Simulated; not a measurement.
MgO$_{2}$: what symmetry allows forces and stress to be

```
CELL_PARAMETERS angstrom
1.55312 0.89669 3.48636
-1.55312 0.89669 3.48636
0.00000 -1.79339 3.48636
ATOMIC_POSITIONS crystal
Mg 0.00000 0.00000 0.00000
O 0.43580 0.43580 0.43580
O 0.56420 0.56420 0.56420
```

Method: DFT PBE, scalar-relativistic, plane waves, PAW.

Plane waves to 420 eV, a k mesh through Γ of 12×12×12 on the computed 3-atom cell and Gaussian smearing (0.02 eV); no spin polarisation.

This distorted cell has space group R-3m, with 12 operations.

Without a calculation: in which directions can each atom feel a force?

A force must be left unchanged by every operation that keeps its atom in place, so it lies in the space that those operations leave fixed. Atoms that the group maps onto each other feel forces of one size.
```json
{"atom": "Mg1", "site symmetry": "-3m", "operations at the site": "12", "equivalent to atom": "1", "allowed force (Cartesian)": "none"}
{"atom": "O2", "site symmetry": "3m", "operations at the site": "6", "equivalent to atom": "2", "allowed force (Cartesian)": "along (0.00, 0.00, 1.00)"}
{"atom": "O3", "site symmetry": "3m", "operations at the site": "6", "equivalent to atom": "2", "allowed force (Cartesian)": "along (0.00, 0.00, 1.00)"}
```

That leaves 1 independent force component of 9. A relaxation in this cell that keeps the symmetry moves the atoms in these directions alone.

And the stress tensor?

It must be invariant under the point group, which leaves 2 independent components: yz, xz, xy vanish; xx = yy.

Do the computed values obey this?

Yes. Forces (eV/Å):
```
Mg1  0.000  0.000  0.000
O2   0.000  0.000 -4.979
O3   0.000  0.000  4.979
```

Stress (GPa, compression positive, xx yy zz yz xz xy): 4.61 4.61 33.91 0.00 0.00 0.00. The program imposes the same operations on density, forces and stress, so this confirms the analysis and is no independent test of the calculation.

Cost: the PBE single point behind this (3 atoms in its input) took 2.1 s of wall time on one thread (processor not recorded). Command: `dft run input.yaml --threads 1 --pin off --max-ram 1331MiB --backend cpu --events-out ev --progress --plain --runs-dir out`. The program was a development build.
